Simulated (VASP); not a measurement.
Runs of VASP 6.6.1 on ZrO2. The structure is monoclinic, space group P2_1/c (No. 14). Conventional cell: a = 5.127 Å, b = 5.216 Å, c = 5.293 Å, α = 90.00°, β = 99.54°, γ = 90.00°. Zr (site symmetry 1) is surrounded by 7 O at 2.05 to 2.25 Å. Around O (site symmetry 1) lie 3 Zr at 2.05 to 2.15 Å. O (site symmetry 1) has 4 Zr at 2.15 to 2.25 Å as nearest neighbours. 

| level | potentials or basis | k mesh | cutoff (eV) | smearing | gap on the mesh (eV) | pressure (GPa) | largest force (eV/Å) |
| --- | --- | --- | --- | --- | --- | --- | --- |
| PBEsol | VASP PAW PBE potentials, release 64 (Zr_sv, O) | 4 × 4 × 4 | 520 | gaussian 0.5 eV | 3.58 | 0.2 | 0.01 |
| r2SCAN | VASP PAW PBE potentials, release 64 (Zr_sv, O) | 4 × 4 × 4 | 520 | gaussian 0.02 eV | 4.14 | 3.4 | (a) |
| PBEsol | VASP PAW PBE potentials, release 64 (Zr_sv, O_h) | 4 × 4 × 4 | 900 | gaussian 0.02 eV | 3.58 | -0.3 | 0.01 |
| PBEsol | VASP PAW PBE potentials, release 64 (Zr_sv, O) | 4 × 4 × 4 | 700 | gaussian 0.02 eV | 3.58 | (b) | - |
| PBEsol | VASP PAW PBE potentials, release 64 (Zr_sv, O) | 6 × 6 × 6 | 520 | gaussian 0.02 eV | 3.58 | 0.2 | 0.01 |

Alike in all rows: task single point; no spin polarisation; cell as given.

Problem. Estimate the missing entries.

Solution. (a) 0.09; (b) 0.0.

Caveats: the PAW data sets were made with another functional, which shifts forces and pressure a little; the cutoff is under 1.25 times the usual one of these potentials, so pressure, stress and relaxed cells hold a basis-set (Pulay) error (some runs).

A k mesh can miss the band edges, and the runs leave out spin-orbit coupling on Zr.

Wall time of the runs with 12 atoms in the input: PBEsol single point (4 runs), 6.8 to 27 min each; r2SCAN single point, 37 min. They ran on one MPI rank of AMD EPYC 7R43 (Zen 3). Launch command: `mpirun -np 1 vasp_std > vasp.out`. This isn't a like-for-like benchmark. The hosts were shared with other jobs, which can slow a run.
